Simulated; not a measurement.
Electric field gradients in SiO2

The cell is a computed structure from the Materials Project (it need not be an observed phase), its atoms then relaxed with PBE in this cell.

```cif
data_SiO2
_symmetry_space_group_name_H-M 'R-3:H'
_symmetry_Int_Tables_number 148
_cell_length_a 12.4918
_cell_length_b 12.4918
_cell_length_c 7.1126
_cell_angle_alpha 90.000
_cell_angle_beta 90.000
_cell_angle_gamma 120.000
loop_
_atom_site_label
_atom_site_type_symbol
_atom_site_symmetry_multiplicity
_atom_site_Wyckoff_symbol
_atom_site_fract_x
_atom_site_fract_y
_atom_site_fract_z
Si Si 18 f 0.5863 0.6878 0.6254
O7 O 18 f 0.9561 0.6036 0.5843
O8 O 18 f 0.4386 0.1972 0.3989
```

One atom of each set is listed; the run and its k-mesh use a cell of 18 atoms with edges of 7.59, 7.59, 7.59 Å.

Method: Kohn–Sham DFT, PBE, plane waves and PAW, scalar-relativistic, 420 eV cutoff, Γ-centred 4×4×4 k-points, Fermi–Dirac smearing 0.02 eV.

V_zz is the principal component of the electric field gradient with the largest magnitude, η = (V_xx − V_yy)/V_zz and C_Q = eQV_zz/h.

¹⁷O: I = 5/2, Q = -25.58 mb. Q values from Pyykkö, Mol. Phys. 116, 1328 (2018).

Problem. Which values are expected at the nuclei?

Solution. 

```csv
site,atoms,first shell,V_zz (10²¹ V/m²),η,C_Q (MHz)
Si,6,4 O at 1.62–1.63 Å,-0.69,0.11,–
O7,6,"2 Si at 1.62–1.63 Å, angle 146°",9.65,0.17,-5.97
O8,6,"2 Si at 1.62–1.63 Å, angle 144°",9.53,0.22,-5.89
```

At O7 and O8 V_zz runs parallel to the line that joins its two neighbours (within 1°) in each case.

Si has no stable isotope with a ground-state quadrupole moment in the table, so no C_Q is given.

The relaxation (5 steps) took 40 s of wall time (40 s of CPU time) and 0.69 GiB at its peak, on 1 thread of Intel Xeon 6975P-C (Granite Rapids) (x86_64; 16 cores open to the job, memory cap 2.5 GiB, no GPU), a shared host with a load of 0.2 a core.
